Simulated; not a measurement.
## Field gradients of Cu2O with fluorine replacing O from run to run

Cell of run 1: a supercell of Cu2O (cuprite type, Pn-3m) built from a COD entry (the entry's cell lengths or inner coordinates differ somewhat from later room-temperature determinations), with all atoms left at the host's positions.

```cif
data_Cu16O7F
_symmetry_space_group_name_H-M 'I-43m'
_symmetry_Int_Tables_number 217
_cell_length_a 8.5200
_cell_length_b 8.5200
_cell_length_c 8.5200
_cell_angle_alpha 90.000
_cell_angle_beta 90.000
_cell_angle_gamma 90.000
loop_
_atom_site_label
_atom_site_type_symbol
_atom_site_symmetry_multiplicity
_atom_site_Wyckoff_symbol
_atom_site_fract_x
_atom_site_fract_y
_atom_site_fract_z
Cu1 Cu 8 c 0.1250 0.1250 0.1250
Cu2 Cu 24 g 0.1250 0.1250 0.6250
F F 2 a 0.0000 0.0000 0.0000
O18 O 6 b 0.0000 0.0000 0.5000
O21 O 8 c 0.2500 0.2500 0.2500
```

One atom of each set is listed; the run and its k-mesh use a cell of 24 atoms with edges of 7.38, 7.38, 7.38 Å.

Relaxed positions (PBE, cell held):

Cu1 (0.1339, 0.1339, 0.1339)
Cu2 (0.1156, 0.1156, 0.6385)
F (0.0000, 0.0000, 0.0000)
O18 (0.0000, 0.0000, 0.5000)
O21 (0.2595, 0.2595, 0.2595)

All runs are DFT with the program (plane waves and PAW, scalar-relativistic unless spin–orbit coupling is named, Γ-centred meshes, Fermi–Dirac smearing where given) in this cell. Start moments of run 1 as typed (μB): 1 on each F, none on the rest.

Run 1: PBE, with a start moment, atoms at the host's positions; 420 eV, 3×3×3 k-points, smearing 0.01 eV.
Run 2: PBE, with a start moment, atoms relaxed; 420 eV, 3×3×3 k-points, smearing 0.01 eV.
Run 3: r2SCAN, with a start moment, at the relaxed atoms; 500 eV, 3×3×3 k-points, smearing 0.01 eV.

```tsv
run	Cu1 V_zz (η)	Cu2 V_zz (η)	O18 V_zz (η)	O21 V_zz (η)
1	-4.39 (0.00)	-5.82 (0.06)	0.35 (0.00)	0.58 (0.00)
2	?	?	?	?
3	-5.60 (0.00)	-8.40 (0.01)	3.23 (0.00)	0.97 (0.00)
```

V_zz in 10²¹ V/m²; 4 of the 5 sets of like atoms are followed.

Question: Estimate the row of run 2.

Answer: Cu1: -3.71 (0.00); Cu2: -5.92 (0.03); O18: 3.27 (0.00); O21: 0.97 (0.00). It lies nearest to run 3, from whose tensors on these sites it differs by 2.48 at most (largest principal value of the difference, on Cu2). Taken one at a time, the positions of the atoms (as given or relaxed) move the tensors on these sites by up to 2.92 (largest principal value of the change, on O18), the functional (r2SCAN with its higher cutoff) by 2.48 (Cu2). Without a gap such differences can lie within the error of the k-mesh, so this order isn't firm. The defect's own atom has next to no gradient in any run.

The defect repeats with the cell of 24 atoms, so it feels its images: sites between two images don't show the values beside a lone defect, and zeros or small values of η there can come from the images' arrangement. Cu carries a gradient in the pure host already, so the values there aren't the defect's effect alone. Semilocal functionals underestimate gradients at Cu(I) with two or three neighbours, in Cu₂O by a fifth to nearly a half. The relaxation keeps the site symmetry -43m of the start, so the impurity can't leave its site; a distortion that would localise the partly filled state isn't explored. In run 3 the program didn't check the stability of the electronic state in full, so a lower one may lie near. In runs 1, 2, 3 the start moments die out. In run 1 the atoms aren't at the calculated equilibrium (largest force 1.6 eV/Å). The cell keeps the host's lattice, at a calculated pressure of 6, 7 GPa in runs 1, 2. In runs 1, 2, 3 the defect cell has no gap above 0.1 eV, so the values hang on the smearing and the k-mesh.

Cost: 3 timed runs behind this (inputs of 24 atoms) took 39 s to 2.2 min of wall time each, on 4 threads of Arm Neoverse V2 or Intel Xeon Platinum 8488C (Sapphire Rapids). Launch command: `dft run input.yaml --threads 4 --pin off --max-ram 8192MiB --backend cpu --events-out ev --progress --plain --runs-dir out`. The machines were shared, so the times are rough. The program was a development build.
